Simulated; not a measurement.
# Mo: a single-point run

Wanted: a converged single-point run for Mo, and a check of what comes out.

The COD entry's cell or inner coordinates are ideal or old and differ from later refinements, so a difference from it is no clean test against experiment.

Computed with an electronic-structure code (DFT, PBE, all-electron LAPW, scalar-relativistic, unless a step's input says otherwise).

**1. The structure to begin with**

The structure is cubic, space group Im-3m (No. 229). Conventional cell: a = 3.121 Å, b = 3.121 Å, c = 3.121 Å, α = 90.00°, β = 90.00°, γ = 90.00°. Around Mo (site symmetry m-3m) lie 8 Mo at 2.70 Å.

As a file:

```
Mo
1.0
    -1.56046    1.56046    1.56046
     1.56046   -1.56046    1.56046
     1.56046    1.56046   -1.56046
Mo
1
Direct
  0.00000 0.00000 0.00000
```

**2. Input and run**

Input file input.yaml:

```yaml
crystal:
  lattice:
    - [-1.5604560581, 1.5604560581, 1.5604560581]
    - [1.5604560581, -1.5604560581, 1.5604560581]
    - [1.5604560581, 1.5604560581, -1.5604560581]
  atoms:
    - { symbol: Mo, position: [0.0, 0.0, 0.0] }
kpoints:
  mp_grid: { grid: [16, 16, 16] }
scf:
  occupations: { method: fermi_dirac, width: 2.0 }
  max_iter: 100
hamiltonian:
  xc: pbe
  pseudopotentials: { kind: all_electron, lapw: { basis_error: 0.001 } }
output:
  forces: true
  stress: true
  eigenvalues: true
```

Command:

```
$ dft run input.yaml --threads 1 --pin off --max-ram 2048MiB --backend cpu --events-out ev --progress --plain --runs-dir out
```

What happens when this is run?

The program finished normally. It gives a pressure of 73 GPa, which is large; a structure far from rest gives such values too, whatever the setting.

The suspect setting: scf.occupations.width is 2.0. The width is far wider than usual, so occupations near the Fermi level are blurred and the entropy term grows. A Fermi-Dirac width of 2 eV is an electron temperature of 23200 K.

Run again and compare: set scf.occupations.width to 0.05.

Timing: of two timed runs behind this, the shorter needed 6.3 s of wall time and the longer 9.3 s, on one thread of Intel Xeon 6975P-C (Granite Rapids). The hosts were shared, so the times are rough. The program was a development build.
